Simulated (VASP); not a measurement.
AlAs: single point with PBE

AlAs:

```
CELL_PARAMETERS angstrom
0.00000 2.83040 2.83040
2.83040 0.00000 2.83040
2.83040 2.83040 0.00000
ATOMIC_POSITIONS crystal
As 0.75000 0.75000 0.75000
Al 0.00000 0.00000 0.00000
```

```yaml
Program: VASP 6.6.1
Task: single point
Functional: PBE
Potentials_or_basis: VASP PAW PBE potentials, release 64 (As, Al)
Cutoff: 520 eV
k_mesh: 8 × 8 × 8
Occupations: gaussian, width 0.017 eV
Spin: no spin polarisation
Further_INCAR_settings: ALGO = Fast; EDIFF = 1e-06; NBANDS = 11
```

* Pressure: 2.8 GPa
* Band gap on the k mesh: 1.43 eV, indirect (least direct gap 2.06 eV)

Levels at points of the mesh, in eV from the valence-band top:
```tsv
k point	band 2	band 3	band 4	band 5	band 6	band 7
(0.00, 0.00, 0.00)	0.00	0.00	0.00	2.06	4.29	4.29
(0.50, 0.00, 0.00)	-5.57	-0.83	-0.83	2.14	4.68	4.68
(0.50, 0.50, 0.00)	-5.43	-2.17	-2.17	1.43	2.29	10.34
```

It took 6.7 s on 1 thread of Intel(R) Xeon(R) 6975P-C (Granite Rapids), with other jobs on the host, peak memory 0.16 GiB.

A k mesh can miss the band edges.
